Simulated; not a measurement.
BaCd2As2:

```
CELL_PARAMETERS angstrom
4.56045 0.00000 0.00000
-2.28023 3.94947 0.00000
0.00000 0.00000 7.75629
ATOMIC_POSITIONS crystal
Ba 0.00000 0.00000 0.00000
Cd 0.33333 0.66667 0.62900
Cd 0.66667 0.33333 0.37100
As 0.33333 0.66667 0.26484
As 0.66667 0.33333 0.73516
```

The cell is a database's computed one.

```yaml
Program: an electronic-structure code
Task: relaxation of cell and atoms
Functional: PBEsol
Potentials_or_basis: built-in PAW
Cutoff: "420 eV (not typed: the program's choice for these potentials)"
k_mesh: 7 × 7 × 4
Occupations: fermi-dirac, width 0.05 eV
Spin: no spin polarisation
```

At the start: volume 27.94 Å³/atom.

Q: Where does the relaxation end?

A: It ends after 5 steps and the volume is 26.62 Å³/atom (-4.7 %); space group P-3m1 (No. 164, to 0.05 Å).

The path:
```tsv
step	energy change (eV)	largest force (eV/Å)	volume (Å³)
1	0.0000	0.0265	139.70
2	-0.0402	0.1023	130.99
3	-0.0490	0.0058	133.27
4	-0.0491	0.0020	133.11
5	-0.0482	0.0021	133.11
```

Final structure:
```xyz
5
Lattice="4.4971 0.0000 0.0000 -2.2486 3.8946 0.0000 0.0000 0.0000 7.5998" Properties=species:S:1:pos:R:3 pbc="T T T"
Ba    0.0000    0.0000    0.0000
Cd    0.0000    2.5964    4.7862
Cd    2.2486    1.2982    2.8136
As    0.0000    2.5964    1.9866
As    2.2486    1.2982    5.6132
```

Caveat: the plane-wave basis is chosen anew once the cell has moved, so the energies of steps on either side of that aren't comparable; the PAW data sets come from PBE, with cores solved anew for the run's functional, which leaves a small shift of forces and pressure.

Run time: the PBEsol cell relaxation behind this (5 atoms in its input) took 28 s of wall time on 2 threads of Arm Neoverse V2, with a peak memory of 0.52 GiB. Launch command: `dft run input.yaml --threads 2 --pin off --max-ram 5632MiB --backend cpu --events-out ev --progress --plain --runs-dir out`. The host was shared, so the time is rough. The program was a development build.
